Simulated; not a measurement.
Runs of the program on AlNi3. The structure is cubic, space group Pm-3m (No. 221). The conventional cell has a = 3.523 Å, b = 3.523 Å, c = 3.523 Å, α = 90.00°, β = 90.00°, γ = 90.00°. Ni (site symmetry 4/mmm) has 8 Ni at 2.49 Å and 4 Al at 2.49 Å as nearest neighbours. Al (site symmetry m-3m) is surrounded by 12 Ni at 2.49 Å. The cell is a database's computed one.

```csv
task,level,U,cell,k mesh,smearing,points for each segment of the path,hubbard projectors,double counting,gap on the mesh (eV),pressure (GPa),moment (μB),relaxed volume (Å³/atom)
single point,PBE,-,as given,8 × 8 × 8,gaussian 0.011 eV,-,-,-,none,7.4,0.82,-
single point,PBE,-,as given,8 × 8 × 8,gaussian 0.013 eV,-,-,-,none,7.4,0.82,-
band structure,PBE,-,as given,8 × 8 × 8,fermi-dirac 0.05 eV,14,-,-,none,7.3,0.70,-
single point,PBE,-,as given,8 × 8 × 8,gaussian 0.027 eV,-,-,-,none,7.4,0.82,-
band structure,LDA,-,as given,8 × 8 × 8,fermi-dirac 0.05 eV,14,-,-,none,-7.4,0.49,-
single point,PBE,-,as given,8 × 8 × 8,gaussian 0.023 eV,-,-,-,none,7.4,0.82,-
relaxation of cell and atoms,revPBE+D4,-,relaxed,8 × 8 × 8,fermi-dirac 0.05 eV,-,-,-,-,0.0,(a),10.91
relaxation of cell and atoms,RPBE+D3(BJ),-,relaxed,8 × 8 × 8,fermi-dirac 0.05 eV,-,-,-,-,0.0,0.61,9.86
relaxation of cell and atoms,PBEsol,-,relaxed,8 × 8 × 8,fermi-dirac 0.05 eV,-,-,-,-,0.0,0.66,10.90
relaxation of cell and atoms,LDA,-,relaxed,8 × 8 × 8,fermi-dirac 0.05 eV,-,-,-,none,0.0,(b),10.54
single point,PBE,-,as given,8 × 8 × 8,gaussian 0.014 eV,-,-,-,none,7.4,0.82,-
density of states,PBE+U,Ni d U = 8 eV,as given,6 × 6 × 6,fermi-dirac 0.05 eV,-,ortho-atomic (the default),fll (the default),none,32.1,2.68,-
```

Alike in all rows: potentials or basis built-in PAW; spin collinear, ferromagnetic start; cutoff (eV) 420.

Fill in the values left out.

(a) 0.72; (b) 0.42.

Caveats: the PAW data sets come from PBE, with cores solved anew for the run's functional, which leaves a small shift of forces and pressure (some runs); the plane-wave basis is chosen anew once the cell has moved, so the energies of steps on either side of that aren't comparable (some runs); the potentials were made for another functional, which shifts forces and pressure (some runs); the magnetic or orbital state may not be the lowest (some runs); the pressure on the cell as given is tens of GPa (some runs); the U is typed as a test and isn't derived for this compound (some runs); the density of states is complete only up to the lowest level of the last band computed (some runs).

A k mesh can miss the band edges.

A gap of «none» marks a metal or a gap under the smearing width.

Not every run made on this cell is shown here.

Cost: 12 timed runs behind this (inputs of 4 atoms) took 3.5 s to 3.6 min of wall time each (median 5.2 s), on 2 threads of various AMD EPYC, Arm Neoverse and Intel Xeon processors. For example: PBE single point (5 runs), 3.5 to 4.5 s each; revPBE+D4 cell relaxation, 4.8 s; LDA band structure, 5.5 s; RPBE+D3(BJ) cell relaxation, 8.8 s; LDA cell relaxation, 12 s; PBEsol cell relaxation, 16 s. Launch command: `dft run input.yaml --threads 2 --pin off --max-ram 5632MiB --backend cpu --events-out ev --progress --plain --runs-dir out`. Each time covers all that its run computed. The hosts were shared, so the times are rough. The program was a development build.
